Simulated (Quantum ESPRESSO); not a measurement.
The system is NaFeO2.

```
Na Fe O
1.0
     1.50937    0.87143    5.31136
    -1.50937    0.87143    5.31136
     0.00000   -1.74287    5.31136
Na Fe O
1 1 2
Cartesian
  0.0000 0.0000 0.0000
  0.0000 0.0000 7.9670
  0.0000 0.0000 3.5374
  0.0000 0.0000 12.3967
```

Base run:

| Quantity | Value |
| --- | --- |
| Program | Quantum ESPRESSO 7.5 |
| Functional | PBEsol |
| Potentials or basis | PseudoDojo 0.4.1 SR PBEsol standard |
| Cutoff | 1225 eV |
| Density cutoff | 4898 eV |
| k mesh | 6 × 6 × 6 |
| Occupations | gaussian, width 0.05 eV |
| Spin | collinear spin, ferromagnetic start |
| Starting moments | [0.0, 5.0, 0.0, 0.0] μB |
| Hubbard terms | Fe d U = 7 eV |

Its results: band gap on the k mesh 2.45 eV, direct; pressure 20.1 GPa; largest force 3.861 eV/Å.

Problem. The run is repeated on the same cell with these changes: spin from collinear spin, ferromagnetic start to no spin polarisation; magnetic state asked for from fm to nm. What comes out?

Solution. Band gap on the k mesh none (metal or under the smearing width); pressure -7.1 GPa; largest force 1.220 eV/Å.

Caveats: some runs use coarse meshes; a cell with one magnetic atom can't hold antiferromagnetic order, which such compounds often take (some runs); forces of over 1 eV/Å show positions far from the minimum, so gaps and moduli don't describe the material at rest (some runs); an odd number of electrons without spin polarisation forces a metal (some runs); a magnetic or distorted state may lie lower (some runs); U without spin polarisation on a metal has little footing (some runs).

A k mesh can miss the band edges.

Of two timed runs behind this (PBEsol+U single point; inputs of 4 atoms), the shorter took 51 s of wall time and the longer 1.9 min, on 2 MPI ranks of Arm Neoverse V2. The hosts were shared with other jobs.
